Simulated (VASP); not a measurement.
Input of a VASP 6.6.1 run:

INCAR

```
SYSTEM = HfS3
PREC     = Accurate       ! precision mode
ENCUT    = 600            ! plane-wave cutoff, eV
EDIFF    = 1E-7           ! SCF threshold, eV
ISMEAR   = -1             ! smearing method
SIGMA    = 0.02           ! smearing width, eV
LREAL    = .FALSE.        ! projectors in reciprocal space
LASPH    = .TRUE.         ! aspherical terms in the spheres
NELM     = 100            ! most SCF steps
ALGO     = Normal         ! electronic algorithm
ISIF     = 3              ! what is computed and relaxed
LWAVE    = .FALSE.        ! write WAVECAR
LCHARG   = .FALSE.        ! write CHGCAR
GGA      = PE             ! functional
IVDW     = 12             ! dispersion correction
IBRION   = 2              ! ionic algorithm
NSW      = 80             ! ionic steps
EDIFFG   = -0.005         ! ionic threshold
```

Contents of KPOINTS:

```
regular mesh
0
G
  4 6 4
  0 0 0
```

POSCAR

```
HfS3
1.0
    5.1340115123      0.0000000000      0.0000000000
    0.0000000000      3.5988844500      0.0000000000
   -1.2058819440      0.0000000000      9.0894540011
Hf S
2 6
Direct
    0.2855848500      0.7500000000      0.6513595400
    0.7144151500      0.2500000000      0.3486404600
    0.8757290400      0.7500000000      0.1781847800
    0.1242709600      0.2500000000      0.8218152200
    0.2377023600      0.2500000000      0.4480989900
    0.7622976400      0.7500000000      0.5519010100
    0.5271572200      0.2500000000      0.8219514500
    0.4728427800      0.7500000000      0.1780485500
```

Potentials or basis: VASP PAW PBE potentials, release 64 (Hf_pv, S).

The run is started by

```sh
$ cat potpaw_PBE.64/Hf_pv/POTCAR potpaw_PBE.64/S/POTCAR > POTCAR
$ mpirun -np 1 vasp_std > vasp.out
```

**Question.** Estimate the dispersion energy per atom.

**Answer.** -0.355 eV.

**Question.** What does it give for the space group after relaxing (to 0.05 Å)?

**Answer.** P2_1/m (No. 11).

**Question.** Estimate the relaxed volume.

**Answer.** 19.91 Å³/atom.

Final structure:
```xyz
8
Lattice="5.0589 0.0000 0.0162 0.0000 3.5732 0.0000 -1.1596 0.0000 8.8084" Properties=species:S:1:pos:R:3 pbc="T T T"
Hf    0.6798    2.6799    5.7829
Hf    3.2194    0.8933    3.0416
S     4.2501    2.6799    1.4803
S    -0.3509    0.8933    7.3443
S     0.6850    0.8933    3.9245
S     3.2142    2.6799    4.9000
S     1.7335    0.8933    7.3159
S     2.1657    2.6799    1.5087
```

Run time: the PBE+D3(BJ) cell relaxation behind this (8 atoms in its input) took 39 min of wall time on one MPI rank of Intel Xeon 6975P-C (Granite Rapids). The host was shared with other jobs.
